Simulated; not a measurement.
# CsH (Fm-3m): elastic constants by finite strains

Method: PBEsol, PAW on the program's default frozen-core files (fitted under PBE), scalar-relativistic.

Cell and atoms were relaxed beforehand by PAW with this functional.

Launched as:

```sh
dft run input.yaml --threads 1 --pin off --max-ram 2560MiB --backend cpu --events-out ev --progress --plain --runs-dir out
```

input.yaml:

```yaml
crystal:
  lattice:
    - [0.0, 3.12509018205, 3.12509018205]
    - [3.12509018205, 0.0, 3.12509018205]
    - [3.12509018205, 3.12509018205, 0.0]
  atoms:
    - { symbol: Cs, position: [0.0, 0.0, 0.0] }
    - { symbol: H, position: [0.5, 0.5, 0.5] }
kpoints:
  mp_grid: { grid: [8, 8, 8] }
scf:
  occupations: { method: fixed }
hamiltonian:
  xc: pbesol
  pseudopotentials: { kind: paw }
elastic:
  mode: relaxed_ion
  stencil: four_point
  amplitude: 0.005
```

The program printed:

```
Warning: RAYON_NUM_THREADS=1 ignored (pool sized by the plan → 1); use --threads N
Engine: dft, x86_64-unknown-linux-gnu
Pseudopotentials: kind: paw
Pseudopotential: Cs, paw, valence charge 9, recommended cutoff 420 eV (normal), Cs.paw
Pseudopotential: H, paw, valence charge 1, recommended cutoff 420 eV (normal), H.paw
Functional definition: PBEsol
  exchange = pbesol_x
  correlation = pbesol_c
Crystal: 2 atoms, lattice volume = 61.040 Å³
Basis set: ecut = 420 eV, 1243 PW (Γ), exchange–correlation on 60×60×60 points (8 copies of the dense FFT grid, shifted against one another)
Bands: 9, of which v1, the nominal top of the filled ones, is band 5 counted from 1 (4 counted from 0)
Symmetry: 48 space group operations
Space group: Fm-3m (ITA 225), of the structure as read, at distance tolerance 3.9e-5 Å
k-points: 29 of 512
Non-local potential: Cs, projectors of the file, l = 0: 3, l = 1: 2, l = 2: 2, l = 3: 2
Non-local potential: H, projectors of the file, l = 0: 2, l = 1: 1
PAW form: soft (Blöchl's): semilocal exchange-correlation on the pseudo side does not see the compensation charge
PAW frozen core: Cs, regenerated for the run's functional, and the local potential with it (the file was generated under x = pbe(κ = 0.804, μ = 0.2195149727645171), c = pbe(β = 0.06672455060314922))
PAW one-centre angular grid: Cs, 194 points (default); XC on 64 Gauss nodes
PAW one-centre angular grid: H, 110 points (default); XC on 64 Gauss nodes
Initial density: superposition of atomic densities (neutral atoms: chi_scale 0, normalization atom), corrected by the library's trained network
Initial wavefunctions: pseudopotential atomic-orbital guess
Functional: x = pbesol(κ = 0.804, μ = 0.12345679012345678), c = pbesol(β = 0.046)
SCF iter   1: F=—  HF=-5601.803603 eV  |F-HF|=—  |Δ(HF+E_count)|=         —  Δρ=4.46e-3  dr2=1.22e-2  ethr=1.77e-3  ⟨swp⟩=4.2  Hψ=1664  notcnv=0  defer=50
[... 114 lines left out ...]
        0.000000       0.019726      -0.000000
       -0.000000      -0.000000       0.019726
  P = ⅓ Tr σ = 0.0197 GPa (0.197 kbar)
--- Elastic constants: 2 strain directions × 4 members + reference (group order 48) ---
  dense FFT box of the reference and of every strained cell: 30×30×30
  strains applied: 11, 23; error gains: componentwise 1.00 (the most a stress slope's error grows in a printed constant), spectral 1.73 (1 for all six strains in a standard setting)
  C = ∂σ_k/∂η_j (tension-positive GPa; Voigt order 11 22 33 23 13 12):
        26.375      2.035      2.035      0.000      0.000     -0.000
         2.035     26.375      2.035     -0.000     -0.000      0.000
         2.035      2.035     26.375      0.000      0.000     -0.000
        -0.000      0.000      0.000      5.370      0.000     -0.000
         0.000     -0.000      0.000     -0.000      5.370     -0.000
         0.000     -0.000      0.000     -0.000      0.000      5.370
  reference stress σ⁰ (GPa):     -0.020     -0.020     -0.020      0.000      0.000     -0.000
  C* (energy form; C + prestress term) asymmetry max|C*_kj − C*_jk| = 4.441e-16 GPa — a small one proves nothing (zero by symmetry where the batch's group is 432, −43m or m−3m); a large one is finite-difference/SCF noise where ...
  moduli (Voigt/Reuss/Hill, GPa): K = 10.15/10.15/10.15   G = 8.09/6.92/7.50   E = 18.06   ν = 0.203
  mechanically stable: yes (min eigenvalue of sym C = 5.37 GPa)
  strain η (Voigt 11):  stress-route row diagonal C_11 = 26.37 GPa, energy-path curvature d²(F+E_count+ΔE)/dδ²/Ω₀ = 26.36 GPa
    cells at ±δ against ±2δ: C11 26.39 and 26.43 GPa, apart by 0.15 % of the column's largest entry
         δ    σ_11 (GPa)             F (eV)   n_scf  n_hpsi   n_pw
    -1.000e-2      -0.2997       -5601.7991558       9   11991   1235   relax 0 steps, max|allowed force component| 3.21e-30 eV/Å
    -5.000e-3      -0.1556       -5601.7995844       4    8800   1243   relax 0 steps, max|allowed force component| 1.36e-30 eV/Å
     5.000e-3       0.1083       -5601.7996688       4    9169   1243   relax 0 steps, max|allowed force component| 2.28e-31 eV/Å
     1.000e-2       0.2288       -5601.7993499       6    9436   1243   relax 0 steps, max|allowed force component| 1.11e-31 eV/Å
  strain η (Voigt 23):  stress-route row diagonal C_44 = 5.37 GPa, energy-path curvature d²(F+E_count+ΔE)/dδ²/Ω₀ = 5.37 GPa
    cells at ±δ against ±2δ: C44 5.37 and 5.37 GPa, apart by 0.04 % of the column's largest entry
         δ    σ_23 (GPa)             F (eV)   n_scf  n_hpsi   n_pw
    -1.000e-2      -0.0537       -5601.7996515       7   16786   1243   relax 0 steps, max|allowed force component| 1.82e-30 eV/Å
    -5.000e-3      -0.0269       -5601.7997280       4   13886   1243   relax 0 steps, max|allowed force component| 2.22e-31 eV/Å
     5.000e-3       0.0269       -5601.7997280       4   13948   1243   relax 0 steps, max|allowed force component| 4.62e-30 eV/Å
     1.000e-2       0.0537       -5601.7996515       5   14255   1243   relax 0 steps, max|allowed force component| 1.22e-30 eV/Å
```

The run converged.

Elastic moduli:

Elastic constants of a crystal by Kohn-Sham DFT: slopes of the stress over finite engineering strains of the given cell, Voigt indices, Cartesian axes as in the input; Hill averages of a grain aggregate, Debye temperature from the mean sound speed over directions.

```json
{"Bulk modulus": "10.15 GPa", "Shear modulus": "7.502 GPa", "Young modulus": "18.06 GPa", "Poisson ratio": "0.2034", "Bulk over shear modulus": "1.353", "Elastic anisotropy index": "0.8492", "Least young modulus": "13.69 GPa", "Largest young modulus": "26.08 GPa", "Longitudinal sound speed": "2352 m/s", "Transverse sound speed": "1435 m/s", "Elastic debye temperature": "148.3 K", "Linear compressibility (x, y, z)": "32.85, 32.85, 32.85 1/TPa", "Zener ratio": "0.4412", "Cauchy pressure": "-3.33 GPa"}
```

### Elastic constants

* Pressure at rest: 0.02 GPa
* Least elastic eigenvalue: 5.37 GPa
* Elastically stable: yes

| index | elastic (GPa) |
| --- | --- |
| 11 | 26.37 |
| 12 | 2.04 |
| 44 | 5.37 |

**Strained cells**

Stress of each strained cell less that at rest, tension positive.

| strain component | strain | stress xx (GPa) | stress yy (GPa) | stress zz (GPa) | stress yz (GPa) | stress xz (GPa) | stress xy (GPa) | relaxation steps |
| --- | --- | --- | --- | --- | --- | --- | --- | --- |
| xx | -0.01 | -0.28 | -0.0202 | -0.0202 | 0 | 0 | 0 | 0 |
| xx | -0.005 | -0.1359 | -0.0102 | -0.0102 | 0 | 0 | 0 | 0 |
| xx | 0.005 | 0.128 | 0.0102 | 0.0102 | 0 | 0 | 0 | 0 |
| xx | 0.01 | 0.2485 | 0.0205 | 0.0205 | 0 | 0 | 0 | 0 |
| yz | -0.01 | 0.0006 | 0 | 0 | -0.0537 | 0 | 0 | 0 |
| yz | -0.005 | 0.0001 | 0 | 0 | -0.0268 | 0 | 0 | 0 |
| yz | 0.005 | 0.0001 | 0 | 0 | 0.0268 | 0 | 0 | 0 |
| yz | 0.01 | 0.0006 | 0 | 0 | 0.0537 | 0 | 0 | 0 |

Limits of these numbers: frozen-core PAW files fitted under PBE, their cores solved anew for the functional of the run.

Cost: 10 s on 1 thread of AMD EPYC 9R14 (Zen 4), with other jobs on the host, peak memory 0.5 GiB.
